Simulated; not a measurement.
**Mg on a Zn site in ZnS**

All numbers are calculated (PBE, no spin polarisation, no spin-orbit coupling; PAW set soft_2, 420 eV, k-mesh 2×2×2 shifted by half a step), not measured.

The relaxed host crystal (Kohn–Sham gap 2.02 eV):

```yaml
crystal:
  lattice:
    - [0.00000, 2.72118, 2.72118]
    - [2.72118, 0.00000, 2.72118]
    - [2.72118, 2.72118, 0.00000]
  atoms:
    - { symbol: Zn, position: [0.00000, 0.00000, 0.00000] }
    - { symbol: S, position: [0.25000, 0.25000, 0.25000] }
```

Supercell of 32 atoms, rows of the matrix [[-1,-1,3],[-1,-1,-1],[3,-1,-1]] times the cell vectors; Mg on a Zn site at (0.000, 0.000, 0.000) in fractions of the cell above. Atoms are relaxed at the host's cell.

Problem. How does the lattice relax around the defect, and where do the electrons go?

Solution. Distances from the Mg atom (Å), by shell of the perfect crystal:

```csv
shell,perfect crystal,"relaxed, charge 0"
4 S,2.36,2.44
```

```csv
charge,gap of the cell on the mesh (eV),carriers
0,3.65,none in the bands
```

On this mesh the host's own supercell has a gap of 3.59 eV.

Formation energy of the neutral defect: -1.13 eV, taking atoms from and to the elements' standard states (no corrections for gases), so it belongs to those chemical potentials alone.

A negative value doesn't mean that the atoms enter by themselves: with the elements as reservoirs, compounds of them would form first.

Caveats: semilocal functionals make gaps too small, which shifts levels too; small supercell, so energies and levels can be off by tenths of an eV; the atoms kept the symmetry of the start, so a distorted state could lie lower.

Timing: 4 of the runs behind this (inputs of 2 to 32 atoms) needed 0.63 to 17 s of wall time each, on 8 threads of Arm Neoverse V2. Of these: PBE cell relaxation (2 atoms), 1.2 s; PBE single point (32 atoms), 5.4 s; PBE relaxation (32 atoms), 17 s. The times give a sense of scale, and aren't a controlled comparison. The machines were shared, so the times are rough. The program was a development build.
